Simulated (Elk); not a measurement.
An input for Elk 11.2.3 (patched build) (TiSeS):

File elk.in:

```
tasks
  2

xctype
  22

rgkmax
  8.0

gmaxvr
  14.0

lmaxapw
  9

lmaxo
  8

nrmtscf
  1.5

nempty
  8

epspot
  1e-06

epsengy
  1e-05

maxscl
  100

stype
  3

swidth
  0.001837466

epsforce
  0.0005

maxatpstp
  20

mixtype
  0

beta0
  0.9

tforce
  .true.

maxlatvstp
  8

sppath
  './'

avec
  6.59187113204 0.00000000000 0.00000000000
  -3.29593556614 5.70872785878 0.00000000000
  0.00000000000 0.00000000000 45.54656241075

atoms
  3
  'S.in'
  2
  0.0000000000 0.0000000000 0.3111748765   0.000 0.000 0.000
  0.0000000000 0.0000000000 0.5676615465   0.000 0.000 0.000
  'Ti.in'
  2
  0.3333333300 0.6666666600 0.3663613923   0.000 0.000 0.000
  0.3333333300 0.6666666600 0.6228480622   0.000 0.000 0.000
  'Se.in'
  2
  0.6666666700 0.3333333400 0.4323384535   0.000 0.000 0.000
  0.6666666700 0.3333333400 0.6888251235   0.000 0.000 0.000

ngridk
  6 6 1
```

The input S.in:

```
 'S'                                        : spsymb
 'sulphur'                                  : spname
  -16.0000                                  : spzn
   58450.91931                              : spmass
  0.500000E-06    1.9300    35.5775    400    : rminsp, rmt, rmaxsp, nrmt
   7                                        : nstsp
   1   0   1   2.00000  T                   : nsp, lsp, ksp, occsp, spcore
   2   0   1   2.00000  T
   2   1   1   2.00000  T
   2   1   2   4.00000  T
   3   0   1   2.00000  F
   3   1   1   2.00000  F
   3   1   2   2.00000  F
   1                                        : apword
    0.1500   0  F                           : apwe0, apwdm, apwve
   0                                        : nlx
  4    : nlorb
   0   2                                    : lorbl, lorbord
    0.1500   0  F                           : lorbe0, lorbdm, lorbve
    0.1500   1  F
   1   2                                    : lorbl, lorbord
    0.1500   0  F                           : lorbe0, lorbdm, lorbve
    0.1500   1  F
   0   2                                    : lorbl, lorbord
    0.1500   0  F                           : lorbe0, lorbdm, lorbve
   -0.6346   0  T
   2   2
    0.3000   0  F
    0.3000   1  F
```

The input Ti.in:

```
 'Ti'                                       : spsymb
 'titanium'                                 : spname
  -22.0000                                  : spzn
   87256.20317                              : spmass
  0.426401E-06    2.1100    49.1981    500    : rminsp, rmt, rmaxsp, nrmt
   9                                        : nstsp
   1   0   1   2.00000  T                   : nsp, lsp, ksp, occsp, spcore
   2   0   1   2.00000  T
   2   1   1   2.00000  T
   2   1   2   4.00000  T
   3   0   1   2.00000  F
   3   1   1   2.00000  F
   3   1   2   4.00000  F
   3   2   2   2.00000  F
   4   0   1   2.00000  F
   1                                        : apword
    0.1500   0  F                           : apwe0, apwdm, apwve
   0                                        : nlx
   5                                        : nlorb
   0   2                                    : lorbl, lorbord
    0.1500   0  F                           : lorbe0, lorbdm, lorbve
    0.1500   1  F
   1   2                                    : lorbl, lorbord
    0.1500   0  F                           : lorbe0, lorbdm, lorbve
    0.1500   1  F
   2   2                                    : lorbl, lorbord
    0.1500   0  F                           : lorbe0, lorbdm, lorbve
    0.1500   1  F
   0   2                                    : lorbl, lorbord
    0.1500   0  F                           : lorbe0, lorbdm, lorbve
   -2.2872   0  T
   1   2                                    : lorbl, lorbord
    0.1500   0  F                           : lorbe0, lorbdm, lorbve
   -1.4164   0  T
```

File Se.in:

```
 'Se'                                       : spsymb
 'selenium'                                 : spname
  -34.0000                                  : spzn
   143935.2749                              : spmass
  0.342997E-06    2.1100    37.1314    500    : rminsp, rmt, rmaxsp, nrmt
  12                                        : nstsp
   1   0   1   2.00000  T                   : nsp, lsp, ksp, occsp, spcore
   2   0   1   2.00000  T
   2   1   1   2.00000  T
   2   1   2   4.00000  T
   3   0   1   2.00000  T
   3   1   1   2.00000  T
   3   1   2   4.00000  T
   3   2   2   4.00000  F
   3   2   3   6.00000  F
   4   0   1   2.00000  F
   4   1   1   2.00000  F
   4   1   2   2.00000  F
   1                                        : apword
    0.1500   0  F                           : apwe0, apwdm, apwve
   0                                        : nlx
   5                                        : nlorb
   0   2                                    : lorbl, lorbord
    0.1500   0  F                           : lorbe0, lorbdm, lorbve
    0.1500   1  F
   1   2                                    : lorbl, lorbord
    0.1500   0  F                           : lorbe0, lorbdm, lorbve
    0.1500   1  F
   2   2                                    : lorbl, lorbord
    0.1500   0  F                           : lorbe0, lorbdm, lorbve
    0.1500   1  F
   2   2                                    : lorbl, lorbord
    0.1500   0  F                           : lorbe0, lorbdm, lorbve
   -1.9444   0  T
   0   2                                    : lorbl, lorbord
    0.1500   0  F                           : lorbe0, lorbdm, lorbve
   -0.6402   0  T
```

Potentials or basis: APW+lo.

The run is started by

```bash
$ OMP_NUM_THREADS=8 elk
```

Task: Does this run start?

Result: The run stopped without a result. It printed:

Output:

```text
┌─────────────────────────┐
│ Elk code version 11.2.3 │
└─────────────────────────┘

All units are atomic (Hartree, Bohr, etc.)

┌──────────────────────────────────────────────────────┐
│ Geometry optimisation starting from atomic densities │
[... 30 lines left out ...]
   atom 2                    :    11.19447722     (  0.2506149840E-03)
  species : 2 (Ti)
   atom 1                    :    11.56114996     ( -0.7321347564E-06)
   atom 2                    :    11.56114996     ( -0.7321333921E-06)
  species : 3 (Se)
   atom 1                    :    19.56114974     ( -0.5093798201E-06)
   atom 2                    :    19.56114974     ( -0.5093858277E-06)
 total in muffin-tins        :    84.63355385
 total calculated charge     :    75.99950125
 total charge                :    144.0000000
 error                       :    68.00049875

Error : the states hold another charge than required :    75.99950125       144.0000000
```

On the terminal:

```text
[... 172 lines left out ...]
 levels may lie under every linearisation energy, where none is filled
```

Run time: the PBEsol relaxation behind this (6 atoms in its input) lasted 4.4 min of wall time on 8 threads of Arm Neoverse V1. The host was shared, so the time is rough.
